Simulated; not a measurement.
Nb3Au under changes of volume

One of the cells (17.729 Å³/atom); the others are scaled copies at fixed shape and fractional positions:

```
Au Nb
1.0
     5.21500    0.00000    0.00000
     0.00000    5.21500    0.00000
     0.00000    0.00000    5.21500
Au Nb
2 6
Direct
  0.50000 0.50000 0.50000
  0.00000 0.00000 0.00000
  0.00000 0.50000 0.25000
  0.00000 0.50000 0.75000
  0.50000 0.25000 0.00000
  0.75000 0.00000 0.50000
  0.50000 0.75000 0.00000
  0.25000 0.00000 0.50000
```

| Property | Result |
| --- | --- |
| Program | unnamed code |
| Functional | LDA |
| Potentials or basis | built-in PAW |
| Cutoff | 420 eV (not typed: the program's choice for these potentials) |
| k mesh | 5 × 5 × 5 |
| Occupations | fermi-dirac, width 0.05 eV |
| Spin | no spin polarisation |

| volume (Å³/atom) | energy over the lowest point (meV/atom) | pressure (GPa) |
| --- | --- | --- |
| 16.665 | 4.19 | 4.4 |
| 17.019 | 0.00 | -0.2 |
| 17.374 | 5.47 | -4.4 |
| 17.729 | ? | ? |
| 18.083 | 41.32 | -11.3 |
| 18.438 | 69.94 | -14.3 |
| 18.792 | 104.69 | -16.9 |

Task: What does the run at 17.729 Å³/atom give?

Result: Energy over the lowest point 19.55 meV/atom; pressure -8.0 GPa.

Worked out: A Birch-Murnaghan fit of order 3 (a polynomial in V^(-2/3)) to the other rows has its minimum at 16.99 Å³/atom with B0 = V·E''(V) = 211 GPa and B' = 4.4. It gives 19.57 meV/atom at 17.729 Å³/atom, against the run's 19.55, and -dE/dV = -8.2 GPa, against -8.0.

Energies are extrapolated to zero smearing.

Caveats: the PAW data sets come from PBE, with cores solved anew for the run's functional, which leaves a small shift of forces and pressure.

Run times: 7 timed runs behind this (LDA single point; inputs of 8 atoms) needed 1.5 to 2.2 s of wall time each (median 1.6 s), on 4 threads of AMD EPYC 7R43 (Zen 3). Launch command: `dft run input.yaml --threads 4 --pin off --max-ram 11264MiB --backend cpu --events-out ev --progress --plain --runs-dir out`. The hosts were shared, and the program was a development build.
